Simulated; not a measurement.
Runs of the program on NbRu3. It takes space group Pm-3m (No. 221, cubic). The conventional cell has a = 3.885 Å, b = 3.885 Å, c = 3.885 Å, α = 90.00°, β = 90.00°, γ = 90.00°. Ru (site symmetry 4/mmm) is surrounded by 8 Ru at 2.75 Å and 4 Nb at 2.75 Å. Nb (site symmetry m-3m) is surrounded by 12 Ru at 2.75 Å. The cell comes from a database or a generator and needn't be the stable form of this composition.

| task | level | potentials or basis | spin | k mesh | cutoff (eV) | basis error allowed | pressure (GPa) | V0 of scaled cells (Å³/atom) | B0 (GPa) |
| --- | --- | --- | --- | --- | --- | --- | --- | --- | --- |
| band structure | r2SCAN | all-electron LAPW, scalar-relativistic | off | 7 × 7 × 7 | 241 | 0.002 eV/atom | (b) | - | - |
| band structure | PBEsol | all-electron LAPW, non-relativistic | off | 7 × 7 × 7 | 242 | 0.002 eV/atom | -1.8 | - | - |
| equation of state | LDA | all-electron LAPW, scalar-relativistic | off | 7 × 7 × 7 | - | 0.002 eV/atom | - | 14.02 | (a) |
| band structure | PBEsol | all-electron PAW datasets made for the crystal | off | 7 × 7 × 7 | 260 | - | -7.3 | - | - |
| equation of state | PBEsol | all-electron LAPW, scalar-relativistic | off | 7 × 7 × 7 | - | 0.001 eV/atom | - | 14.28 | 295 |
| single point | PBEsol | all-electron LAPW, scalar-relativistic | off | 7 × 7 × 7 | 260 | 0.001 eV/atom | -7.3 | - | - |
| band structure | PBEsol | all-electron LAPW, inner shells corrected to Dirac's equation | off | 7 × 7 × 7 | 241 | 0.002 eV/atom | -7.3 | - | - |
| band structure | PBEsol | all-electron LAPW, relativistic spinors | SOC, no magnetisation | 5 × 5 × 5 | 241 | 0.002 eV/atom | -6.9 | - | - |
| band structure | PBEsol | all-electron LAPW, scalar-relativistic | off | 7 × 7 × 7 | 241 | 0.002 eV/atom | -7.3 | - | - |
| band structure | LDA | all-electron LAPW, scalar-relativistic | off | 7 × 7 × 7 | 241 | 0.002 eV/atom | (c) | - | - |
| equation of state | r2SCAN | all-electron LAPW, scalar-relativistic | off | 7 × 7 × 7 | - | 0.002 eV/atom | - | 14.51 | 287 |
| band structure | PBEsol | all-electron LAPW, scalar-relativistic | off | 5 × 5 × 5 | 241 | 0.002 eV/atom | -7.0 | - | - |

Alike in all rows: cell as given; smearing fermi-dirac 0.05 eV.

Fill in the values left out.

(a) 311; (b) -3.0; (c) -12.6.

Caveats: the k mesh is thin for a metal, which can move the energy by tens of meV per atom (some runs); relativity is left out, which matters for the heavier elements (some runs).

Not every run made on this cell is shown here.

Timing: 12 timed runs behind this (inputs of 4 atoms) took 9.2 s to 2 min of wall time each (median 21 s), on 2 threads of various Arm Neoverse and Intel Xeon processors. For example: PBEsol single point, 9.2 s; PBEsol band structure (5 runs), 12 to 21 s each; r2SCAN band structure, 26 s; PBEsol equation of state, 62 s; PBEsol band structure with spin-orbit coupling, 1.9 min; r2SCAN equation of state, 2 min. This isn't a like-for-like benchmark. The hosts were shared with other jobs. The program was a development build.
